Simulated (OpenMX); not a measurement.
**ZrPbO3 in OpenMX: convergence with VNA**

Input of the first run (VNA 1 3); the others differ in this setting and in those tied to it:

The input ZrPbO3.dat:

```
System.CurrrentDirectory             ./
System.Name                          ZrPbO3
DATA.PATH                            ./DFT_DATA13
level.of.stdout                      1
level.of.fileout                     0
Species.Number                       3
<Definition.of.Atomic.Species
  Pb  Pb8.0-s3p2d2           Pb_CA13
  Zr  Zr7.0-s3p2d1           Zr_CA13
  O   O6.0-s2p2              O_CA13
Definition.of.Atomic.Species>

Atoms.Number                         5
Atoms.SpeciesAndCoordinates.Unit     AU
<Atoms.SpeciesAndCoordinates
    1  Pb    3.9563049297    3.9828067602    3.9676230884   7.000  7.000
    2  Zr   -0.0221511399   -0.0134020361    0.1089899711   6.000  6.000
    3  O     0.0138474451    4.0362637839    0.0224295204   3.000  3.000
    4  O    -0.0941483097   -0.0535206535    3.9639166500   3.000  3.000
    5  O     3.9664379826   -0.0424808754    0.0181822283   3.000  3.000
Atoms.SpeciesAndCoordinates>

Atoms.UnitVectors.Unit               AU
<Atoms.UnitVectors
     7.9537306469    0.0000000000    0.0000000000
     0.0000000000    7.9537306469    0.0000000000
     0.0000000000    0.0000000000    7.9537306469
Atoms.UnitVectors>

scf.XcType                           LDA
scf.SpinPolarization                 off
scf.ElectronicTemperature            580.226
scf.energycutoff                     500.0
scf.maxIter                          100
scf.EigenvalueSolver                 band
scf.Kgrid                            5 5 5
scf.Mixing.Type                      rmm-diisk
scf.Init.Mixing.Weight               0.05
scf.Min.Mixing.Weight                0.001
scf.Max.Mixing.Weight                0.3
scf.Mixing.History                   25
scf.Mixing.StartPulay                8
scf.criterion                        1.0e-8
scf.stress.tensor                    on
MD.Type                              nomd
scf.BufferL.VNA                      1
scf.RadialF.VNA                      3
```

Potentials or basis: OpenMX 2013 LDA set, Pb8.0-s3p2d2, Zr7.0-s3p2d1, O6.0-s2p2, grid cutoff 500 Ry.

Launch:

```sh
$ openmx ZrPbO3.dat -nt 1 > ZrPbO3.std
```

The cell isn't the ideal one: atoms moved at random, drawn with an rms of 0.05 Å.

The cell is a database's computed one.

Hardware: 1 thread of AMD EPYC 9R45 96-Core Processor (Zen 5), on a shared host.

Task: The values tried are 1 3, 2 4, 3 6, 4 8, 5 10, 6 12, 6 16, loosest first. From which on does the largest force stay within 0.005 eV/Å of the tightest run that finished?

Result: From 6 12 on.

```tsv
VNA	energy less the tightest run, at zero smearing (meV/atom)	pressure (GPa)	largest force (eV/Å)	gap on the mesh (eV)	SCF cycles	CPU time (s)	peak memory (GiB)
1 3	113.72	-3.94	0.789	2.127	19	92	1.4
2 4	30.91	-6.26	0.646	2.586	19	92	1.4
3 6	-6.59	-6.58	0.872	2.447	19	93	1.4
4 8	38.63	-5.37	0.707	2.394	16	100	1.5
5 10	11.89	-5.82	0.755	2.263	16	99	1.5
6 12	0.59	-6.23	0.705	2.437	16	96	1.5
6 16	0.00	-6.23	0.707	2.438	16	100	1.6
```

Against the tightest run, the energy stays within 1 meV/atom from 6 12 on; the pressure stays within 0.1 GPa from 6 12 on; the gap on the mesh stays within 0.01 eV from 6 12 on. The tightest run that finished is the yardstick and may itself not be fully converged.

Caveat, for the tightest run too: spin-orbit coupling is left out, which as a rule narrows the gap of such compounds by several tenths of an eV; an odd mesh through Γ misses points on the zone boundary, where band edges often lie; the basis of atomic orbitals isn't converged, which shifts pressures, moduli and gaps.
